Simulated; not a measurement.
A plane-wave DFT run (scalar-relativistic PAW potentials unless the input names others): input and command.

```yaml
crystal:
  lattice:
    - [1.3610686544, 2.357440062, 0.0]
    - [0.0, 0.0, 4.3908980106]
    - [4.0865664406, -2.3593802346, 0.0]
  atoms:
    - { symbol: Rh, position: [0.5, 0.75, 0.1665810509] }
    - { symbol: Rh, position: [1.0, 0.75, 0.6665810509] }
    - { symbol: Rh, position: [0.5, 0.25, 0.8334189491] }
    - { symbol: Rh, position: [0.0, 0.25, 0.3334189491] }
basis:
  ecutwfc: 420
  ecutrho_ratio: 2
kpoints:
  mp_grid: { grid: [16, 10, 10] }
hamiltonian:
  xc: pbe
scf:
  occupations: { method: gaussian, width: 0.1 }
  max_iter: 100
output:
  forces: true
  eigenvalues: true
  stress: true
```

```bash
dft run input.yaml --threads 1 --pin off --max-ram 2560MiB --backend cpu --events-out ev --progress --plain --runs-dir out
```

Abridged log:
```
Warning: basis.ecutrho_ratio = 2 (ecutrho = 840 eV) is below the records' recommended 1680 eV
settings of this run that can trade accuracy for cost: basis.ecutrho_ratio < 4. Do not mix this run's numbers with those of runs without the same settings; the input reference describes each key
Pseudopotentials: kind: paw
Pseudopotential: Rh, paw, valence charge 17, recommended cutoff 420 eV (normal)
Functional definition: PBE
Crystal: 4 atoms, lattice volume = 56.402 Å³
Basis set: ecut = 420 eV, 1105 PW (Γ), exchange–correlation on 32×60×60 points (8 copies of the dense FFT grid, shifted against one another)
Bands: 41, of which v1, the nominal top of the filled ones, is band 34 counted from 1 (33 counted from 0)
Symmetry: 16 space group operations
Space group: Cmcm (ITA 63), of the structure as read, at distance tolerance 3.8e-5 Å
k-points: 324 of 1600
Initial density: superposition of atomic densities (neutral atoms: chi_scale 0, normalization atom), corrected by the library's trained network
Initial wavefunctions: pseudopotential atomic-orbital guess
Functional: x = pbe(κ = 0.804, μ = 0.21951497), c = pbe(β = 0.06672455)
SCF iter   1: F=—  HF=-25611.414949 eV  |F-HF|=—  |Δ(HF+E_count)|=         —  Δρ=7.27e-3  dr2=5.07e-3  ethr=1.77e-3  ⟨swp⟩=5.4  Hψ=42986  notcnv=0  defer=2
SCF iter   2: F=—  HF=-25611.420142 eV  |F-HF|=—  |Δ(HF+E_count)|=   5.19e-3  Δρ=4.05e-3  dr2=1.72e-3  ethr=7.46e-6  ⟨swp⟩=1.9  Hψ=20468  notcnv=0  defer=2
SCF iter   3: F=—  HF=-25611.421354 eV  |F-HF|=—  |Δ(HF+E_count)|=   1.21e-3  Δρ=3.67e-4  dr2=3.27e-5  ethr=2.53e-6  ⟨swp⟩=2.0  Hψ=17731  notcnv=0  defer=2
SCF iter   4: F=—  HF=-25611.421315 eV  |F-HF|=—  |Δ(HF+E_count)|=   3.87e-5  Δρ=1.47e-4  dr2=3.90e-6  ethr=4.80e-8  ⟨swp⟩=2.2  Hψ=20052  notcnv=0  defer=2
SCF iter   5: F=—  HF=-25611.421318 eV  |F-HF|=—  |Δ(HF+E_count)|=   2.67e-6  Δρ=1.82e-5  dr2=1.09e-7  ethr=5.73e-9  ⟨swp⟩=2.0  Hψ=18379  notcnv=0  defer=2
SCF iter   6: F=-25611.421318 eV  HF=-25611.421318 eV  |F-HF|=2.85e-9  |Δ(HF+E_count)|=   3.80e-8  Δρ=4.35e-6  dr2=7.03e-9  ethr=1.47e-10  ⟨swp⟩=6.1  Hψ=44290  notcnv=0
SCF 1 converged in 6 iterations: F = -25611.421318 eV  dr2 = 7.03e-9
SCF converged after 6 iterations
Free energy (F): -25611.421318 eV
Harris-Foulkes:  -25611.421318 eV  (|F-HF|=2.85e-9)
Internal energy: -25611.387377 eV  (E = F + TS)
E sigma→0 (E₀):  -25611.404348 eV
Entropy (-TS):   -0.033941 eV (-8.485 meV/atom)
Fermi energy:    21.782301 eV
--- Forces (eV/Å), atoms counted from 1 ---
  atom   1  Rh     0.00024538    -0.00014167     0.00000000
  atom   2  Rh     0.00024538    -0.00014167     0.00000000
  atom   3  Rh    -0.00024538     0.00014167     0.00000000
  atom   4  Rh    -0.00024538     0.00014167     0.00000000
--- Stress (GPa, compression-positive) ---
       -0.006849       0.027824       0.000000
        0.027824       0.025279       0.000000
        0.000000       0.000000      -0.050628
  P = ⅓ Tr σ = -0.0107 GPa (-0.107 kbar)
settings of this run that can trade accuracy for cost: basis.ecutrho_ratio < 4. Do not mix this run's numbers with those of runs without the same settings; the input reference describes each key
```

One setting here is unusual or wrong in general: a density cutoff too low for products of the waves, which reach up to 4 times the waves' cutoff (basis.ecutrho_ratio: not typed → 2). For this cell it did little harm to the result: the run converged in 6 SCF iterations with an energy at zero smearing 0.43 meV/atom below the reference's, pressure -0.01 GPa, largest force 0.000 eV/Å, no gap on the mesh. A reference run on usual settings, whose relaxation ended at this geometry, converged, and the end of its own relaxation has pressure -0.03 GPa, largest force 0.000 eV/Å, no gap on the mesh.

The run took 40 s on 1 thread of Arm Neoverse V2, with other jobs on the host, peak memory 0.76 GiB.